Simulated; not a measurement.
# ZrRh: one candidate structure, part 2 of 2

Aim: relax ZrRh from this start, structure listed in a database for this formula (Cmcm, No. 63), and see where it ends.

DFT PBE, scalar-relativistic, plane waves, PAW.

## (3) Relaxing cell and atoms

input.yaml

```yaml
crystal:
  lattice:
    - [1.7140914941, -9.8216507467, 0.0]
    - [1.7140914941, 9.8216507467, 0.0]
    - [0.0, 0.0, 4.29947311]
  atoms:
    - { symbol: Zr, position: [0.56171346, 0.43828654, 0.25] }
    - { symbol: Zr, position: [0.69500642, 0.30499358, 0.75] }
    - { symbol: Zr, position: [0.30499358, 0.69500642, 0.25] }
    - { symbol: Zr, position: [0.43828654, 0.56171346, 0.75] }
    - { symbol: Rh, position: [0.94356369, 0.05643631, 0.25] }
    - { symbol: Rh, position: [0.05643631, 0.94356369, 0.75] }
    - { symbol: Rh, position: [0.83197158, 0.16802842, 0.75] }
    - { symbol: Rh, position: [0.16802842, 0.83197158, 0.25] }
basis:
  ecutwfc: 420
kpoints:
  mp_grid: { grid: [12, 12, 10] }
hamiltonian:
  xc: pbe
scf:
  occupations: { method: gaussian, width: 0.1 }
output:
  forces: true
  stress: true
  eigenvalues: true
relax:
  adjacent_minimum: "off"
  f_tol: 0.01
  max_steps: 80
  cell: { stress_tol: 0.05 }
```

Command:

```bash
$ dft run input.yaml --threads 4 --pin off --max-ram 10240MiB --backend cpu --events-out ev --progress --plain --runs-dir out
```

The log of the run:

```text
Warning: RAYON_NUM_THREADS=4 ignored (pool sized by the plan → 4); use --threads N
basis.fft_grid_basis auto: the FFT boxes are laid along the combinations [[1, 1, 0], [0, 1, 0], [0, 0, 1]] of the cell's own vectors, 3.428, 9.970 and 4.299 Å long. The dense box has 24×72×30 points. Along the cell's own vectors, as sized, it would have 72×72×30, 3.00 times as many. Of the 8 symmetry operations that the crystal satisfies within crystal.symmetry.tolerance (time reversal apart; of a slab, those that keep its plane) the dense box along the cell's own vectors carries 8, and the one as laid loses 4 of those. basis.fft_grid_basis: typed keeps the cell's own vectors: state it where this run's energies or levels are differenced outside the engine with another run's, or held beside a run that keeps those vectors.
Engine: dft, x86_64-unknown-linux-gnu
Pseudopotentials: kind: paw
Pseudopotential: Zr, paw, valence charge 12, recommended cutoff 420 eV (normal), Zr.paw
Pseudopotential: Rh, paw, valence charge 17, recommended cutoff 420 eV (normal), Rh.paw
Functional definition: PBE
  parameter kappa = 0.804
  parameter beta = 0.06672455060314922
  exchange = pbe_x(kappa = kappa, mu = beta*pi^2/3)
  correlation = pbe_c(beta = beta)
Crystal: 8 atoms, lattice volume = 144.765 Å³
Basis set: ecut = 420 eV, 2843 PW (Γ), FFT grids on a1+a2, a2, a3, exchange–correlation on 48×144×60 points (8 copies of the dense FFT grid, shifted against one another)
Bands: 70, of which v1, the nominal top of the filled ones, is band 58 counted from 1 (57 counted from 0)
Symmetry: 8 space group operations
Space group: Cmcm (ITA 63), of the structure as read, at distance tolerance 5.3e-5 Å
k-points: 258 of 1440
Non-local potential: Zr, projectors of the file, l = 0: 3, l = 1: 2, l = 2: 2, l = 3: 2
Non-local potential: Rh, projectors of the file, l = 0: 3, l = 1: 2, l = 2: 2, l = 3: 1
PAW form: soft (Blöchl's): semilocal exchange-correlation on the pseudo side does not see the compensation charge
PAW one-centre angular grid: Zr, 590 points (default); XC on 64 Gauss nodes
PAW one-centre angular grid: Rh, 590 points (default); XC on 64 Gauss nodes
Initial density: superposition of atomic densities (neutral atoms: chi_scale 0, normalization atom), corrected by the library's trained network
Initial wavefunctions: pseudopotential atomic-orbital guess
Functional: x = pbe(κ = 0.804, μ = 0.2195149727645171), c = pbe(β = 0.06672455060314922)
SCF iter   1: F=—  HF=-42353.366993 eV  |F-HF|=—  |Δ(HF+E_count)|=         —  Δρ=4.42e-3  dr2=3.64e-2  ethr=1.77e-3  ⟨swp⟩=4.4  Hψ=54072  notcnv=0
preconditioner: auto → Kerker (q_TF=auto, 2.629 Å⁻¹)  [metal: Δε(μ)=0.004 eV  Ē_g=4.421 eV  σ=0.100 eV  W_gap=0.02  n_scr=50 (ndim 8)  ℏωp=22.3 eV  f_vac=0.000  D(μ)=3.70/eV (n_scr^D=24)]
SCF iter   2: F=—  HF=-42353.367536 eV  |F-HF|=—  |Δ(HF+E_count)|=   5.43e-4  Δρ=2.63e-3  dr2=1.33e-2  ethr=3.14e-5  ⟨swp⟩=2.0  Hψ=25868  notcnv=0
SCF iter   3: F=—  HF=-42353.365499 eV  |F-HF|=—  |Δ(HF+E_count)|=   2.04e-3  Δρ=5.87e-4  dr2=6.85e-4  ethr=1.15e-5  ⟨swp⟩=2.2  Hψ=24310  notcnv=0
SCF iter   4: F=—  HF=-42353.365455 eV  |F-HF|=—  |Δ(HF+E_count)|=   4.45e-5  Δρ=2.07e-4  dr2=6.00e-5  ethr=5.91e-7  ⟨swp⟩=1.9  Hψ=19082  notcnv=0
SCF iter   5: F=—  HF=-42353.365455 eV  |F-HF|=—  |Δ(HF+E_count)|=   6.57e-7  Δρ=4.64e-5  dr2=3.21e-6  ethr=5.17e-8  ⟨swp⟩=2.0  Hψ=23245  notcnv=0
SCF iter   6: F=—  HF=-42353.365455 eV  |F-HF|=—  |Δ(HF+E_count)|=   3.05e-7  Δρ=9.45e-6  dr2=1.27e-7  ethr=2.77e-9  ⟨swp⟩=2.1  Hψ=23311  notcnv=0
SCF iter   7: F=-42353.365455 eV  HF=-42353.365455 eV  |F-HF|=6.73e-9  |Δ(HF+E_count)|=   3.03e-9  Δρ=3.79e-6  dr2=1.44e-8  ethr=8.62e-11  ⟨swp⟩=7.3  Hψ=57222  notcnv=0
SCF 1 converged in 7 iterations: F = -42353.365455 eV  dr2 = 1.44e-8
relax step   1: F+E_penalty+E_count = -42353.36545493 eV  Δ(F+E_penalty+E_count) = +0.000e0 eV  max|allowed force component| = 4.677e-2 eV/Å  Δτ_max = 0.0000 Å  P = +2.012 GPa  Ω = 144.765 Å³  (7 SCF iters, dr2 threshold 1.00e-7 eV, accepted)
Crystal: 8 atoms, lattice volume = 151.030 Å³
Basis set: ecut = 420 eV, 2975 PW (Γ), FFT grids on a1+a2, a2, a3, exchange–correlation on 48×144×60 points (8 copies of the dense FFT grid, shifted against one another)
Initial density: handed on by an earlier stage of this run
Initial wavefunctions: those handed on with the density
iter 1 solved again at ethr=3.34e-4 eV; its pass at ethr=3.10e-3 eV (dr2=3.87e-1 eV) is discarded
SCF iter   1: F=—  HF=-42353.346331 eV  |F-HF|=—  |Δ(HF+E_count)|=         —  Δρ=1.20e-2  dr2=3.90e-1  ethr=3.34e-4  ⟨swp⟩=1.0  Hψ=81153  notcnv=0
preconditioner: auto → Kerker (q_TF=auto, 2.611 Å⁻¹)  [metal: Δε(μ)=0.004 eV  Ē_g=4.273 eV  σ=0.100 eV  W_gap=0.02  n_scr=50 (ndim 8)  ℏωp=21.8 eV  f_vac=0.000  D(μ)=3.61/eV (n_scr^D=24)]
SCF iter   2: F=—  HF=-42353.307941 eV  |F-HF|=—  |Δ(HF+E_count)|=   3.84e-2  Δρ=4.80e-3  dr2=7.47e-2  ethr=3.34e-4  ⟨swp⟩=1.0  Hψ=18078  notcnv=0
SCF iter   3: F=—  HF=-42353.299205 eV  |F-HF|=—  |Δ(HF+E_count)|=   8.74e-3  Δρ=1.05e-3  dr2=4.31e-3  ethr=6.44e-5  ⟨swp⟩=2.0  Hψ=19927  notcnv=0
SCF iter   4: F=—  HF=-42353.298730 eV  |F-HF|=—  |Δ(HF+E_count)|=   4.75e-4  Δρ=1.87e-4  dr2=1.84e-4  ethr=3.71e-6  ⟨swp⟩=2.5  Hψ=26529  notcnv=0
SCF iter   5: F=—  HF=-42353.298716 eV  |F-HF|=—  |Δ(HF+E_count)|=   1.39e-5  Δρ=4.33e-5  dr2=1.37e-5  ethr=1.59e-7  ⟨swp⟩=2.1  Hψ=19971  notcnv=0
SCF iter   6: F=—  HF=-42353.298715 eV  |F-HF|=—  |Δ(HF+E_count)|=   1.32e-6  Δρ=1.78e-5  dr2=8.87e-7  ethr=1.18e-8  ⟨swp⟩=1.9  Hψ=18783  notcnv=0
SCF iter   7: F=-42353.298715 eV  HF=-42353.298715 eV  |F-HF|=1.32e-8  |Δ(HF+E_count)|=   4.84e-8  Δρ=3.84e-6  dr2=2.62e-8  ethr=6.90e-10  ⟨swp⟩=4.8  Hψ=57098  notcnv=0
the search or the solves at the SCF's close seem to have found levels that the self-consistency loop had missed (the run counts 1). By its estimate they hold under 1e-12 electrons; where the run keeps them, the occupations were computed again with them
SCF 2 converged in 7 iterations: F = -42353.298715 eV  dr2 = 2.62e-8
relax step   2: F+E_penalty+E_count = -42353.29871476 eV  Δ(F+E_penalty+E_count) = +6.674e-2 eV  max|allowed force component| = 2.334e-1 eV/Å  Δτ_max = 0.0372 Å  P = -4.627 GPa  Ω = 151.030 Å³  energy of the carried Pulay correction = -2.275e-3 eV  (7 SCF iters, dr2 threshold 8.00e-7 eV, rejected (line search))
Crystal: 8 atoms, lattice volume = 146.598 Å³
Basis set: ecut = 420 eV, 2883 PW (Γ), FFT grids on a1+a2, a2, a3, exchange–correlation on 48×144×60 points (8 copies of the dense FFT grid, shifted against one another)
iter 1 solved again at ethr=1.95e-4 eV; its pass at ethr=3.10e-3 eV (dr2=2.27e-1 eV) is discarded
SCF iter   1: F=—  HF=-42353.406302 eV  |F-HF|=—  |Δ(HF+E_count)|=         —  Δρ=8.48e-3  dr2=2.13e-1  ethr=1.95e-4  ⟨swp⟩=1.0  Hψ=80156  notcnv=0
preconditioner: auto → Kerker (q_TF=auto, 2.624 Å⁻¹)  [metal: Δε(μ)=0.001 eV  Ē_g=4.303 eV  σ=0.100 eV  W_gap=0.01  n_scr=50 (ndim 8)  ℏωp=22.1 eV  f_vac=0.000  D(μ)=3.82/eV (n_scr^D=24)]
SCF iter   2: F=—  HF=-42353.386687 eV  |F-HF|=—  |Δ(HF+E_count)|=   1.96e-2  Δρ=3.49e-3  dr2=4.94e-2  ethr=1.83e-4  ⟨swp⟩=1.0  Hψ=18062  notcnv=0
SCF iter   3: F=—  HF=-42353.381350 eV  |F-HF|=—  |Δ(HF+E_count)|=   5.34e-3  Δρ=7.28e-4  dr2=3.40e-3  ethr=4.25e-5  ⟨swp⟩=1.8  Hψ=18889  notcnv=0
SCF iter   4: F=—  HF=-42353.381022 eV  |F-HF|=—  |Δ(HF+E_count)|=   3.28e-4  Δρ=1.50e-4  dr2=1.16e-4  ethr=2.93e-6  ⟨swp⟩=2.0  Hψ=19273  notcnv=0
SCF iter   5: F=—  HF=-42353.381013 eV  |F-HF|=—  |Δ(HF+E_count)|=   8.82e-6  Δρ=4.86e-5  dr2=9.14e-6  ethr=9.98e-8  ⟨swp⟩=2.5  Hψ=22496  notcnv=0
SCF iter   6: F=—  HF=-42353.381011 eV  |F-HF|=—  |Δ(HF+E_count)|=   2.19e-6  Δρ=1.93e-5  dr2=5.25e-7  ethr=7.88e-9  ⟨swp⟩=2.2  Hψ=22085  notcnv=0
SCF iter   7: F=—  HF=-42353.381011 eV  |F-HF|=—  |Δ(HF+E_count)|=   2.39e-8  Δρ=4.57e-6  dr2=3.61e-8  ethr=4.53e-10  ⟨swp⟩=2.2  Hψ=21207  notcnv=0
SCF iter   8: F=—  HF=-42353.381011 eV  |F-HF|=—  |Δ(HF+E_count)|=   2.42e-9  Δρ=1.91e-6  dr2=3.20e-9  ethr=3.12e-11  ⟨swp⟩=2.1  Hψ=24421  notcnv=0
SCF iter   9: F=—  HF=-42353.381011 eV  |F-HF|=—  |Δ(HF+E_count)|=  1.60e-10  Δρ=4.76e-7  dr2=2.07e-10  ethr=2.76e-12  ⟨swp⟩=2.5  Hψ=28362  notcnv=0
SCF iter  10: F=-42353.381011 eV  HF=-42353.381011 eV  |F-HF|=1.46e-11  |Δ(HF+E_count)|=    0.00e0  Δρ=2.06e-7  dr2=3.11e-11  ethr=1.00e-12  ⟨swp⟩=4.4  Hψ=61821  notcnv=0
the search or the solves at the SCF's close seem to have found levels that the self-consistency loop had missed (the run counts 3). By its estimate they hold under 1e-12 electrons; where the run keeps them, the occupations were computed again with them
SCF 3 converged in 10 iterations: F = -42353.381011 eV  dr2 = 3.11e-11
relax step   3: F+E_penalty+E_count = -42353.38101118 eV  Δ(F+E_penalty+E_count) = -1.556e-2 eV  max|allowed force component| = 3.677e-2 eV/Å  Δτ_max = 0.0081 Å  P = -0.164 GPa  Ω = 146.598 Å³  energy of the carried Pulay correction = -6.759e-4 eV  (10 SCF iters, accepted)
[... 11 lines left out ...]
relax step   4: F+E_penalty+E_count = -42353.38209901 eV  Δ(F+E_penalty+E_count) = -1.088e-3 eV  max|allowed force component| = 2.115e-2 eV/Å  Δτ_max = 0.0042 Å  P = -0.078 GPa  Ω = 146.492 Å³  energy of the carried Pulay correction = -6.368e-4 eV  (6 SCF iters, dr2 threshold 2.69e-7 eV, accepted)
[... 11 lines left out ...]
relax step   5: F+E_penalty+E_count = -42353.38284856 eV  Δ(F+E_penalty+E_count) = -7.495e-4 eV  max|allowed force component| = 6.973e-3 eV/Å  Δτ_max = 0.0029 Å  P = +0.002 GPa  Ω = 146.399 Å³  energy of the carried Pulay correction = -6.029e-4 eV  (6 SCF iters, dr2 threshold 2.08e-7 eV, accepted)
Initial wavefunctions: pseudopotential atomic-orbital guess (no wavefunctions were taken with the density)
iter 1 solved again at ethr=1.77e-7 eV; its pass at ethr=3.10e-3 eV (dr2=2.05e-4 eV) is discarded
SCF iter   1: F=—  HF=-42353.383358 eV  |F-HF|=—  |Δ(HF+E_count)|=         —  Δρ=1.79e-4  dr2=1.28e-6  ethr=1.77e-7  ⟨swp⟩=3.0  Hψ=97773  notcnv=0
preconditioner: auto → Kerker (q_TF=auto, 2.624 Å⁻¹)  [metal: Δε(μ)=0.003 eV  Ē_g=4.345 eV  σ=0.100 eV  W_gap=0.01  n_scr=50 (ndim 8)  ℏωp=22.1 eV  f_vac=0.000  D(μ)=3.68/eV (n_scr^D=24)]
SCF iter   2: F=—  HF=-42353.383450 eV  |F-HF|=—  |Δ(HF+E_count)|=   9.17e-5  Δρ=9.08e-5  dr2=3.13e-7  ethr=1.10e-9  ⟨swp⟩=2.1  Hψ=31172  notcnv=0
SCF iter   3: F=—  HF=-42353.383485 eV  |F-HF|=—  |Δ(HF+E_count)|=   3.45e-5  Δρ=2.96e-6  dr2=2.00e-9  ethr=2.70e-10  ⟨swp⟩=2.0  Hψ=33023  notcnv=0
SCF iter   4: F=—  HF=-42353.383485 eV  |F-HF|=—  |Δ(HF+E_count)|=   2.56e-8  Δρ=4.06e-7  dr2=3.37e-10  ethr=1.72e-12  ⟨swp⟩=2.5  Hψ=29209  notcnv=0
iter 5 did not close the SCF: its close was put off for the readings that it lacked (scf_convergence_deferred on its scf_iter line)
SCF iter   5: F=-42353.383485 eV  HF=-42353.383485 eV  |F-HF|=4.37e-11  |Δ(HF+E_count)|=  2.91e-11  Δρ=1.57e-7  dr2=7.85e-11  ethr=1.00e-12  ⟨swp⟩=1.0  Hψ=18060  notcnv=0
SCF iter   6: F=-42353.383485 eV  HF=-42353.383485 eV  |F-HF|=7.28e-12  |Δ(HF+E_count)|=    0.00e0  Δρ=5.05e-8  dr2=9.75e-12  ethr=1.00e-12  ⟨swp⟩=2.1  Hψ=51314  notcnv=0
SCF 6 converged in 6 iterations: F = -42353.383485 eV  dr2 = 9.75e-12
relax step   6: F+E_penalty+E_count = -42353.38348458 eV  Δ(F+E_penalty+E_count) = -6.360e-4 eV  max|allowed force component| = 6.925e-3 eV/Å  Δτ_max = 0.0000 Å  P = +0.001 GPa  Ω = 146.399 Å³  stress off target by 1.24e-2 GPa  SCF on the basis re-selected at this cell (its energy is not comparable with the rows above)  (6 SCF iters)
basis re-selected at this cell: Δ(F+E_penalty+E_count) = -6.360e-4 eV, ΔP = -0.001 GPa vs the last step (what re-selecting the basis moved, of the pressure what is left beyond the Pulay correction that the steps carried, after the strain that the cell walked since its last selection, with what the two solves' SCF thresholds leave and, on support functions, any second-order correction that the steps lacked; it is no measure of the basis error at this ecutwfc). This SCF's stress stands 1.24e-2 GPa from its target on what of the cell is left free (relax.cell.stress_tol is 5.00e-2 GPa) and its largest allowed force component is 6.92e-3 eV/Å (relax.f_tol is 1.00e-2 eV/Å): within both
SCF converged after 6 iterations
Free energy (F): -42353.383485 eV
Harris-Foulkes:  -42353.383485 eV  (|F-HF|=7.28e-12)
Internal energy: -42353.365106 eV  (E = F + TS)
E sigma→0 (E₀):  -42353.374295 eV
Entropy (-TS):   -0.018379 eV (-2.297 meV/atom)
Fermi energy:    17.465266 eV
--- Per-component energies (eV) ---
  E_band       = -915.271358
  E_kinetic    = 3628.464102
  E_local      = -10447.200635  (includes V_loc(G=0)·N_el)
  E_nonlocal   = 1737.788179
  E_hartree    = 3727.833133
  E_xc         = -1537.167696
  E_vxc        = -1881.625370  (∫ρ·V_xc dr)
  E_paw        = -26164.480592  (= ΣΔE_a)
  E_vpaw       = -1408.367384  (= ΣTr[D̂ρ^β])
  E_aug_tail   = 0.003634  (compensation charges beyond the density's cutoff)
  E_ewald      = -13298.605230
  E_smearing   = -0.018379  (= −TS)
  E_closure    = 0.000000  (closes the sum)
  Σ components = -42353.383485   (vs F -42353.383485, Δ=0.00e0)
--- Forces (eV/Å), atoms counted from 1 ---
  atom   1  Zr    -0.00000000     0.00692467    -0.00000000
  atom   2  Zr     0.00000000     0.00484118     0.00000000
  atom   3  Zr    -0.00000000    -0.00484118    -0.00000000
  atom   4  Zr     0.00000000    -0.00692467     0.00000000
  atom   5  Rh     0.00000000    -0.00184414     0.00000000
  atom   6  Rh    -0.00000000     0.00184414    -0.00000000
  atom   7  Rh    -0.00000000     0.00522094    -0.00000000
  atom   8  Rh     0.00000000    -0.00522094     0.00000000
  max |Σ_I F_I| component: 1.73e-18 eV/Å
--- Stress (GPa, compression-positive) ---
       -0.008283       0.000000       0.000000
        0.000000      -0.001820       0.000000
        0.000000       0.000000       0.012405
  P = ⅓ Tr σ = 0.0008 GPa (0.008 kbar)
--- Band table (eV; the first three rows and the last of 258) ---
  k-point 0: bands = ["-61.1105", "-61.1104", "-61.0781", "-61.0731", "-31.7912", "-31.7593", "-31.6939", "-31.6560", "-29.0882", "-29.0691", "-29.0691", "-29.0565", "-29.0123", "-29.0066", "-28.9831", "-28.9828", "-28.9592", "-28.9512", "-28.9320", "-28.8958", "-9.9155", "-9.8962", "-9.7972", "-9.7886", "-9.7744", "-9.7556", "-9.6709", "-9.6376", "-9.6076", "-9.5786", "-9.5783", "-9.5455", "10.7742", "12.3622", "12.3674", "12.6056", "12.7700", "12.7983", "12.8222", "13.2332", "13.5577", "13.6891", "14.0519", "14.1196", "14.1404", "14.5495", "14.5540", "14.5925", "14.6980", "14.7593", "15.2691", "15.4200", "15.4961", "15.6963", "16.1152", "16.3706", "17.8447", "18.1135", "18.4107", "18.4690", "18.7308", "18.8152", "19.1389", "19.2494", "19.5001", "19.5241", "19.7059", "19.7404", "20.0809", "20.4514"]
  k-point 1: bands = ["-61.1105", "-61.1104", "-61.0780", "-61.0733", "-31.7911", "-31.7608", "-31.6943", "-31.6583", "-29.0861", "-29.0693", "-29.0678", "-29.0551", "-29.0120", "-29.0061", "-28.9830", "-28.9827", "-28.9590", "-28.9514", "-28.9308", "-28.8964", "-9.9083", "-9.8960", "-9.8437", "-9.8293", "-9.7311", "-9.7236", "-9.6700", "-9.6433", "-9.6095", "-9.5852", "-9.5791", "-9.5476", "10.8855", "12.4527", "12.4529", "12.6561", "12.8339", "12.8406", "12.8851", "13.3137", "13.6059", "13.7717", "14.0661", "14.1018", "14.2280", "14.5122", "14.5151", "14.5487", "14.7939", "14.8168", "15.2753", "15.4385", "15.4868", "15.6783", "16.1214", "16.1537", "17.9275", "18.0584", "18.3146", "18.3651", "18.5422", "18.7384", "19.0700", "19.0973", "19.5015", "19.6082", "19.7148", "19.7221", "19.8412", "20.3171"]
  k-point 2: bands = ["-61.1104", "-61.1103", "-61.0777", "-61.0736", "-31.7905", "-31.7648", "-31.6951", "-31.6646", "-29.0817", "-29.0698", "-29.0633", "-29.0516", "-29.0115", "-29.0051", "-28.9827", "-28.9824", "-28.9585", "-28.9520", "-28.9272", "-28.8980", "-9.9079", "-9.8943", "-9.8812", "-9.8755", "-9.7097", "-9.6903", "-9.6672", "-9.6436", "-9.6151", "-9.6017", "-9.5808", "-9.5535", "11.2073", "12.6890", "12.6940", "12.8000", "12.9662", "13.0402", "13.0490", "13.5267", "13.7354", "14.0099", "14.0655", "14.1393", "14.3495", "14.4430", "14.5032", "14.5453", "14.9403", "14.9658", "15.2517", "15.4684", "15.4693", "15.5885", "15.6512", "16.2539", "17.6770", "17.8151", "17.9748", "18.2737", "18.4049", "18.5150", "18.7974", "18.8192", "19.3747", "19.4434", "19.6587", "19.7228", "19.7354", "19.9915"]
  k-point 257: bands = ["-61.1102", "-61.1102", "-61.0758", "-61.0758", "-31.7821", "-31.7821", "-31.6892", "-31.6892", "-29.0735", "-29.0735", "-29.0407", "-29.0407", "-29.0101", "-29.0101", "-28.9818", "-28.9818", "-28.9555", "-28.9555", "-28.9096", "-28.9096", "-9.9340", "-9.9340", "-9.9159", "-9.9159", "-9.6898", "-9.6898", "-9.6453", "-9.6453", "-9.6195", "-9.6195", "-9.5766", "-9.5766", "13.0154", "13.0154", "13.3419", "13.3419", "13.5015", "13.5015", "13.7626", "13.7626", "14.0695", "14.0695", "14.1333", "14.1333", "14.5058", "14.5058", "14.9466", "14.9466", "15.1218", "15.1218", "15.1715", "15.1715", "15.4278", "15.4278", "15.7670", "15.7670", "16.6994", "16.6994", "17.6353", "17.6353", "18.2579", "18.2579", "18.2631", "18.2631", "18.5830", "18.5830", "18.9495", "18.9495", "19.1592", "19.1592"]
--- Relaxed structure (5 steps of the walk, 4 accepted, 1 SCFs on fresh bases) ---
  F+E_penalty+E_count = -42353.38348458 eV   max|allowed force component| = 6.925e-3 eV/Å   (the final SCF, on the basis selected at the relaxed cell)
  cell:  # Å, volume = 146.3994 Å³
    - [1.6996423069046498, -9.858000520324238, 1.1895134814145937e-33]
    - [1.6996423069046498, 9.858000520324238, -1.692484813990713e-33]
    - [-6.3080405187102895e-34, -6.3080405187102895e-34, 4.368807927436817]
  atoms:
    - { symbol: Zr, position: [0.5616474001917677, 0.43835259980823216, 0.24999999999999994] }
    - { symbol: Zr, position: [0.695126313389671, 0.3048736866103288, 0.7499999999999997] }
    - { symbol: Zr, position: [0.3048736866103288, 0.695126313389671, 0.24999999999999994] }
    - { symbol: Zr, position: [0.43835259980823216, 0.5616474001917677, 0.7499999999999997] }
    - { symbol: Rh, position: [0.9432306493027391, 0.05676935069726069, 0.24999999999999994] }
    - { symbol: Rh, position: [0.05676935069726069, 0.9432306493027391, 0.7499999999999997] }
    - { symbol: Rh, position: [0.8315384606014733, 0.16846153939852654, 0.7499999999999997] }
    - { symbol: Rh, position: [0.16846153939852654, 0.8315384606014733, 0.24999999999999994] }
```

It took 5.7 min on 4 threads of Intel Xeon Platinum 8259CL at 2.50GHz (Skylake/Cascade Lake), shared host; peak memory 2 GiB.

Step by step:

| step | energy from step 1 (eV/cell) | largest force component (eV/Å) | pressure (GPa) | volume (Å³) |
| --- | --- | --- | --- | --- |
| 1 | 0.0000 | 0.0468 | 2.01 | 144.77 |
| 2 | 0.0667 | 0.2334 | -4.63 | 151.03 |
| 3 | -0.0156 | 0.0368 | -0.16 | 146.60 |
| 4 | -0.0166 | 0.0211 | -0.08 | 146.49 |
| 5 | -0.0174 | 0.0070 | 0.00 | 146.40 |
| 6 | -0.0180 | 0.0069 | 0.00 | 146.40 |

Step 1 is the start. Step 6 repeats the geometry before it on a plane-wave basis chosen anew for that cell, so its energy need not be comparable with the rows above. Step 2 was tried and not accepted.

Lengths and angles in the start's conventional setting:

|  | before | after | change |
| --- | --- | --- | --- |
| a (Å) | 3.428 | 3.399 | -0.8 % |
| b (Å) | 19.643 | 19.716 | +0.4 % |
| c (Å) | 4.299 | 4.369 | +1.6 % |
| volume (Å³/atom) | 18.10 | 18.30 | +1.1 % |
| shortest distance (Å) | 2.690 | 2.690 | 0.0 % |
| space group (0.01 Å) | Cmcm | Cmcm | same |

Forces and stress were held to the start's 8 operations: a distortion of lower symmetry was not tested.

## (4) Results

This closing draws on all 2 parts. Changes of volume or cell count from the first structure of part 1.

Formation energies count from the elements, computed with the same settings in runs not shown here.

```
                          quantity                                                                       value
               cell (conventional)  a = 3.399 Å, b = 19.716 Å, c = 4.369 Å, α = 90.00°, β = 90.00°, γ = 90.00°
                       space group                                                               Cmcm (No. 63)
                            volume                                                               18.30 Å³/atom
                   gap on the mesh                                                                none (metal)
formation energy from the elements                                                              -0.810 eV/atom
```

In words: The space group stayed Cmcm, and from the first guess the volume went from 18.10 to 18.30 Å³/atom. With -0.81 eV/atom it lies under the elements, which doesn't yet make it stable against other compounds of them.
